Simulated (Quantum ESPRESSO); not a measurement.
The system is TiAs.

```xyz
4
Lattice="3.6802 0.0000 0.0000 -1.8401 3.1871 0.0000 0.0000 0.0000 6.0237" Properties=species:S:1:pos:R:3 pbc="T T T"
As    0.0000    2.1248    1.5059
As    1.8401    1.0624    4.5178
Ti    0.0000    0.0000    0.0000
Ti    0.0000    0.0000    3.0118
```

The cell is a database's computed one.

| Quantity | Value |
| --- | --- |
| Program | Quantum ESPRESSO 7.5 |
| Task | relaxation of cell and atoms |
| Functional | PBEsol |
| Potentials or basis | GBRV 1.5 PBEsol |
| Cutoff | 612 eV |
| Density cutoff | 4898 eV |
| k mesh | 8 × 8 × 5 |
| Occupations | fermi-dirac, width 0.05 eV |
| Spin | no spin polarisation |

At the start: pressure -3.2 GPa; volume 17.66 Å³/atom.

Problem. Where does the relaxation end?

Solution. Over 8 steps the energy falls by 7.5 meV/atom and the volume is 17.14 Å³/atom (-3.0 %); space group P6_3/mmc (No. 194, to 0.05 Å).

The path:
| step | energy change (eV) | largest force (eV/Å) | pressure (GPa) | volume (Å³) |
| --- | --- | --- | --- | --- |
| 1 | 0.0000 | 0.0000 | -3.16 | 70.65 |
| 2 | -0.0051 | 0.0000 | -2.74 | 70.39 |
| 3 | -0.0213 | 0.0000 | 0.41 | 68.59 |
| 4 | -0.0218 | 0.0000 | 0.27 | 68.65 |
| 5 | -0.0262 | 0.0000 | -0.51 | 68.97 |
| 6 | -0.0288 | 0.0000 | -0.63 | 68.94 |
| 7 | -0.0301 | 0.0000 | -0.30 | 68.68 |
| 8 | -0.0302 | 0.0000 | -0.05 | 68.54 |

Final structure:
```cif
data_structure
_symmetry_space_group_name_H-M 'P 1'
_symmetry_Int_Tables_number 1
_cell_length_a 3.5978
_cell_length_b 3.5978
_cell_length_c 6.1142
_cell_angle_alpha 90.000
_cell_angle_beta 90.000
_cell_angle_gamma 120.000
_cell_volume 68.54
loop_
_atom_site_label
_atom_site_type_symbol
_atom_site_fract_x
_atom_site_fract_y
_atom_site_fract_z
_atom_site_occupancy
As1 As 0.33333 0.66667 0.25000 1
As2 As 0.66667 0.33333 0.75000 1
Ti1 Ti 0.00000 0.00000 0.00000 1
Ti2 Ti 0.00000 0.00000 0.50000 1
```

The PBEsol cell relaxation behind this (4 atoms in its input) took 3.5 min of wall time on 2 MPI ranks of Arm Neoverse V1. The host was shared with other jobs.
